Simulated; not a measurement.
The system is ZrNi.

```
Zr Ni
1.0
     1.63400   -4.96850    0.00000
     1.63400    4.96850    0.00000
     0.00000    0.00000    4.10100
Zr Ni
2 2
Direct
  0.36090 0.63910 0.75000
  0.63910 0.36090 0.25000
  0.08170 0.91830 0.75000
  0.91830 0.08170 0.25000
```

```yaml
Program: an electronic-structure code
Task: relaxation of cell and atoms
Functional: PBEsol
Potentials_or_basis: built-in PAW
Cutoff: "420 eV (not typed: the program's choice for these potentials)"
k_mesh: 9 × 9 × 7
Occupations: fermi-dirac, width 0.05 eV
Spin: collinear spin, ferromagnetic start
Starting_moments: "[0.0, 0.0, 1.0, 1.0] μB"
```

At the start: volume 16.65 Å³/atom.

Question: How do energy, volume and symmetry change on relaxing?

Answer: It ends after 7 steps and the volume is 16.16 Å³/atom (-2.9 %); space group Cmcm (No. 63, to 0.05 Å); moment 0.00 μB per cell.

Step by step:
| step | energy change (eV) | largest force (eV/Å) | volume (Å³) |
| --- | --- | --- | --- |
| 1 | 0.0000 | 0.0800 | 66.59 |
| 2 | -0.0050 | 0.0544 | 62.78 |
| 3 | -0.0304 | 0.0761 | 64.71 |
| 4 | -0.0321 | 0.0430 | 64.63 |
| 5 | -0.0325 | 0.0076 | 64.62 |
| 6 | -0.0325 | 0.0001 | 64.62 |
| 7 | -0.0321 | 0.0000 | 64.62 |

Final structure:
```
Zr Ni
1.0
     1.63166   -4.93951    0.00000
     1.63166    4.93951    0.00000
     0.00000    0.00000    4.00913
Zr Ni
2 2
Cartesian
  1.6317 1.3737 3.0068
  1.6317 -1.3737 1.0023
  1.6317 4.1218 3.0068
  1.6317 -4.1218 1.0023
```

Caveat: the plane-wave basis is chosen anew once the cell has moved, so the energies of steps on either side of that aren't comparable; the PAW data sets come from PBE, with cores solved anew for the run's functional, which leaves a small shift of forces and pressure; the starting moments weren't kept.

Time and hardware: a run of the PBEsol cell relaxation behind this (4 atoms in its input) took 3.6 min on one thread of Intel Xeon at 2.3 GHz, with a peak memory of 0.69 GiB. The command was `dft run input.yaml --threads 1 --pin off --max-ram 3584MiB --backend cpu --events-out ev --progress --plain --runs-dir out`. The host was shared, and the program was a development build.
